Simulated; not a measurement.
A (101) slab of Mo2N (I4_1/amd (No. 141)), 12 planes, outer planes Mo (top) and Mo (bottom), with 18 atoms (Mo12N6) in a surface cell of A = 19.324 Å², as cut from the bulk:

```yaml
crystal:
  lattice:
    - [4.25344, 0.00000, 0.00000]
    - [-2.12672, 4.54321, 0.00000]
    - [0.00000, 0.00000, 25.41656]
  atoms:
    - { symbol: Mo, position: [0.42269, 0.84537, 0.29508] }
    - { symbol: Mo, position: [0.72747, 0.45493, 0.33205] }
    - { symbol: N, position: [0.21913, 0.43825, 0.33363] }
    - { symbol: N, position: [0.52391, 0.04782, 0.37060] }
    - { symbol: Mo, position: [0.01557, 0.03113, 0.37218] }
    - { symbol: Mo, position: [0.32035, 0.64070, 0.40915] }
    - { symbol: Mo, position: [0.64181, 0.28362, 0.44296] }
    - { symbol: Mo, position: [0.94659, 0.89319, 0.47994] }
    - { symbol: N, position: [0.43825, 0.87651, 0.48151] }
    - { symbol: N, position: [0.74303, 0.48607, 0.51849] }
    - { symbol: Mo, position: [0.23469, 0.46939, 0.52006] }
    - { symbol: Mo, position: [0.53947, 0.07895, 0.55704] }
    - { symbol: Mo, position: [0.86094, 0.72188, 0.59085] }
    - { symbol: Mo, position: [0.16572, 0.33144, 0.62782] }
    - { symbol: N, position: [0.65738, 0.31476, 0.62940] }
    - { symbol: N, position: [0.96216, 0.92432, 0.66637] }
    - { symbol: Mo, position: [0.45382, 0.90764, 0.66795] }
    - { symbol: Mo, position: [0.75860, 0.51720, 0.70492] }
```

Method: DFT PBE, scalar-relativistic, plane waves, PAW. Settings: cutoff 420 eV, Γ-centred mesh 9×8×1 on the computed 18-atom cell, Gaussian smearing of 0.10 eV; no spin polarisation.

Against the same 18 atoms in the bulk, the slab as cut lies 7.806 eV higher and the relaxed slab 6.361 eV higher.

Q: Work out the surface energy before and after relaxation.

A: The slab has two faces, so γ = (E_slab − N·E_bulk)/(2A), the mean of both. As cut: 7.806/(2 × 19.324) = 0.2020 eV/Å², and 1 eV/Å² = 16.02 J/m², so γ = 3.24 J/m². Relaxed: 6.361/(2 × 19.324) = 0.1646 eV/Å² = 2.64 J/m². Relaxation recovers 19 % of the cost of cutting.

Q: What is the ideal work of this cut, per area?

A: Griffith's ideal work is 2γ: 6.47 J/m² if the new faces stay rigid, 5.27 J/m² if they relax. Other cuts parallel to this plane can cost less. One thickness was run, 12 planes, so γ can still shift with it.

The cut is costly because it severs Mo–N bonds, with their mixed N 2p–Mo 4d character, as well as metallic Mo–Mo bonds, leaving the outer Mo atoms undercoordinated. Relaxation lowers the surface energy from 3.24 to 2.64 J/m², so most of the cost remains once the atoms have moved. This is what one expects when lost neighbours can't be replaced and the surface can only strengthen the bonds it still has. The gain probably comes from shorter back-bonds and a redistribution of d charge near the faces, though the energies alone don't identify the displacements.

The slab as cut has an inversion centre, which makes its two faces equivalent. The unrelaxed mean is therefore the energy of each face, and the same holds after relaxation if that symmetry survives. Since the slab also keeps the bulk composition, neither value depends on a nitrogen chemical potential. Whether this Mo-terminated face would persist in a nitriding atmosphere is a separate question, which requires comparison with N-richer terminations.

Wall times, where recorded: PBE single point (2 runs, 6 to 18 atoms), 19 s to 4 min each on 2 threads; PBE cell relaxation (6 atoms), 4.3 min on one thread; PBE relaxation (18 atoms), 30 min on 2 threads. They ran on Arm Neoverse V1. Launch command of the longest: `dft run input.yaml --threads 2 --pin off --max-ram 5120MiB --backend cpu --events-out ev --progress --plain --runs-dir out`. The times give a sense of scale, and aren't a controlled comparison. The hosts were shared with other jobs. The program was a development build.
